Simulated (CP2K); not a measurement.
Crystal: GeSe.

```
Se Ge
1.0
    10.79000    0.00000    0.00000
     0.00000    3.82000    0.00000
     0.00000    0.00000    4.38000
Se Ge
4 4
Direct
  0.14800 0.25000 0.50300
  0.64800 0.25000 0.99700
  0.35200 0.75000 0.00300
  0.85200 0.75000 0.49700
  0.87900 0.25000 0.10600
  0.37900 0.25000 0.39400
  0.62100 0.75000 0.60600
  0.12100 0.75000 0.89400
```

Base run:

```yaml
Program: CP2K 2026.2
Functional: RPBE
Potentials_or_basis: POTENTIAL_UZH Se GTH-PBE-q6, Ge GTH-PBE-q4; DZVP-MOLOPT-PBE-GTH basis
Density_cutoff: 6123 eV
k_mesh: 2 × 5 × 5
Occupations: fermi-dirac, width 0.05 eV
Spin: no spin polarisation
```

Its results: band gap on the k mesh 0.77 eV, direct; pressure 5.1 GPa; largest force 0.249 eV/Å.

After a change of settings the same cell gave: band gap on the k mesh 0.77 eV, direct; pressure 5.9 GPa; largest force 0.272 eV/Å. Which change was it?
A. dispersion from none to D3(BJ)
B. dispersion from none to D3
C. dispersion from none to D3(BJ)+ATM
D. dispersion from none to D4

B.

Caveats: the potentials were made for another functional, which shifts forces and pressure; an odd mesh through Γ misses points on the zone boundary, where band edges often lie; the basis of atomic orbitals isn't converged, which shifts pressures, moduli and gaps.

Timing: 5 timed runs behind this (inputs of 8 atoms) took 17 to 38 s of wall time each (median 17 s), on one thread of Arm Neoverse V2. Of these: RPBE single point, 17 s; RPBE+D3(BJ) single point, 17 s; RPBE+D3 single point, 17 s; RPBE+D4 single point, 17 s. Launch command: `OMP_NUM_THREADS=1 cp2k.psmp -i gese_scf.inp -o gese_scf.out`. Each time covers all that its run computed. The hosts were shared with other jobs.
